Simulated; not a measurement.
# YbMn2Sb2 (P-3m1): other levels of theory at one geometry

The task here is to estimate one member of a computed series from the others.

Computed with an electronic-structure code (DFT at several levels, plane waves, PAW, unless a step's input says otherwise).

5 further runs of the same task are left out: 5 that didn't finish. Runs told in other sessions of the task aren't counted.

## Starting point

The structure is trigonal, space group P-3m1 (No. 164). Conventional cell: a = 4.443 Å, b = 4.443 Å, c = 7.279 Å, α = 90.00°, β = 90.00°, γ = 120.00°. Yb (site symmetry -3m) is surrounded by 6 Sb at 3.15 Å. Mn (site symmetry 3m) has 4 Sb at 2.65 to 2.74 Å in its first shell of neighbours. Sb (site symmetry 3m) is surrounded by 4 Mn at 2.65 to 2.74 Å and 3 Yb at 3.15 Å.

Structure file:

```xyz
5
Lattice="4.4426 0.0000 0.0000 -2.2213 3.8474 0.0000 0.0000 0.0000 7.2795" Properties=species:S:1:pos:R:3 pbc="T T T"
Yb    0.0000    0.0000    0.0000
Mn    0.0000    2.5649    4.4890
Mn    2.2213    1.2825    2.7905
Sb    0.0000    2.5649    1.8363
Sb    2.2213    1.2825    5.4432
```

This cell comes from an earlier session at PBE: 24.885 Å³/atom at -0.03 GPa, on a 8×8×4 mesh, a metal on this mesh, spin moments in the atoms' spheres Mn 3.76, -3.76 μB. The large moments point both ways and cancel.

Levels to run: r²SCAN; PBEsol; LDA. Hardware: 4 threads of Arm Neoverse V1, shared host.

The first run:

Input file input.yaml:

```yaml
crystal:
  lattice:
    - [4.4425954589, 0.0, 0.0]
    - [-2.2212977294, 3.8474005261, 0.0]
    - [0.0, 0.0, 7.2794904262]
  atoms:
    - { symbol: Yb, position: [0.0, 0.0, 3.64e-08] }
    - { symbol: Mn, position: [0.3333333333, 0.6666666667, 0.6166670256], spin: 3.5 }
    - { symbol: Mn, position: [0.6666666667, 0.3333333333, 0.3833329685], spin: -3.5 }
    - { symbol: Sb, position: [0.3333333333, 0.6666666667, 0.2522586293] }
    - { symbol: Sb, position: [0.6666666667, 0.3333333333, 0.7477413401] }
basis:
  ecutwfc: 500
  ecutrho_ratio: 4
kpoints:
  mp_grid: { grid: [8, 8, 4] }
hamiltonian:
  xc: r2scan
scf:
  occupations: { method: gaussian, width: 0.05 }
output:
  forces: true
  stress: true
  eigenvalues: true
  populations: true
  hubbard: { sites: [{ species: Yb, l: f }] }
  write_density: true
  write_potential: true
  elf: true
  volumetric_format: npy
magnetization:
  spin_polarized: true
```

Command:

```bash
dft run input.yaml --threads 4 --pin off --max-ram 7168MiB --backend cpu --events-out ev --progress --plain --runs-dir out
```

Among the steps run: r²SCAN; PBEsol; LDA.

One table of the session follows, with a row left open; its other results are not shown here.

| level | pressure (GPa) | largest spin moment (μB) |
| --- | --- | --- |
| PBE | 0.0 | 3.76 |
| LDA | -6.1 | 3.64 |
| PBEsol | ? | ? |
| r²SCAN | 1.7 | 4.11 |

Q: Estimate the row for PBEsol from the others.

**Answer.** pressure (GPa): -3.2; largest spin moment (μB): 3.74. In the column «pressure (GPa)» it lies between LDA (-6.1) and PBE (0.0).

The pressure runs from -6.1 GPa (LDA) to 1.7 GPa (r²SCAN); a negative pressure means that level wants a smaller cell, a positive one a larger cell. Total energies of different levels have different zeros and can't be compared.

Caveats from the session: Warnings in the runs' records: stability check not made.

Cost: 4 timed runs behind this (inputs of 5 atoms) took 25 s to 2.2 min of wall time each, on 4 threads of Arm Neoverse V1. Among them: PBEsol single point, 25 s; LDA single point, 28 s; r2SCAN single point, 70 s. This isn't a like-for-like benchmark. The machines were shared with other jobs. The program was a development build.
